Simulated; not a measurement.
## BaF2 with Bi replacing Ba: Gradients around a point defect

Defect: Bi replacing Ba, cell charge +1, 24 atoms; a supercell of BaF2 (fluorite type, Fm-3m) built from a computed structure from the Materials Project (it need not be an observed phase), with the ions relaxed around the defect (PBE).

Space group Fm-3m (No. 225); a = 12.4515 Å.

| site | Wyckoff | site symmetry | x | y | z |
| --- | --- | --- | --- | --- | --- |
| Bi | 4a | m-3m | 0.0000 | 0.0000 | 0.0000 |
| Ba2 | 24d | m.mm | 0.2500 | 0.2500 | 0.0000 |
| Ba8 | 4b | m-3m | 0.5000 | 0.5000 | 0.5000 |
| F9 | 32f | .3m | 0.1141 | 0.1141 | 0.1141 |
| F12 | 32f | .3m | 0.6275 | 0.3725 | 0.3725 |

One atom of each set is listed; the run and its k-mesh use a cell of 24 atoms with edges of 8.80, 8.80, 8.80 Å.

Computed with an electronic-structure code: DFT, PBE, plane waves and PAW, scalar-relativistic, 420 eV cutoff, Γ-centred 3×3×3 k-points, Fermi–Dirac smearing 0.01 eV, cell charge +1.

C_Q = eQV_zz/h, which is 24.18 MHz for Q = 1 b and V_zz = 10²¹ V/m²; η = (V_xx − V_yy)/V_zz.

Moments used: Q(209Bi) = -516.0 mb; Q(137Ba) = 236.0 mb. A dash for C_Q marks nuclei without such a moment.

(1) List the sites by distance from the defect with their parameters.

Results:

(1) The run is not spin-polarised.

```tsv
site	atoms alike	distance (Å)	to the next image (Å)	V_zz (10²¹ V/m²)	η	C_Q (MHz)
Bi	1	0.00	8.80	0.00	–	0
F9	8	2.46	6.94	4.54	0.00	–
Ba2	6	4.40	4.40	-4.41	0.72	-25.2
F12	8	5.15	5.15	0.46	0.00	–
Ba8	1	6.23	6.23	0.00	–	0
```

In the pure host every site is cubic and has no gradient, so all of these come from the defect and its images.

The impurity has 8 F at 2.46 Å.

The defect repeats with the cell of 24 atoms, so it feels its images. Ba2, F12 and Ba8 lie about as near to a second image as to the first, so V_zz and η there (zeros too) aren't those beside a lone defect. The relaxation keeps the site symmetry m-3m of the start, so the impurity can't leave its site; a start off the site could end lower. A uniform background compensates the cell's charge. Without spin–orbit coupling the gradients at and beside Bi can be off by some per cent, at some sites by more.

Cost: the run behind this (24 atoms in its input) took 74 s of wall time on one thread of Arm Neoverse V1. Launch command: `dft run input.yaml --threads 1 --pin off --max-ram 3072MiB --backend cpu --events-out ev --progress --plain --runs-dir out`. The machine was shared, and the program was a development build.
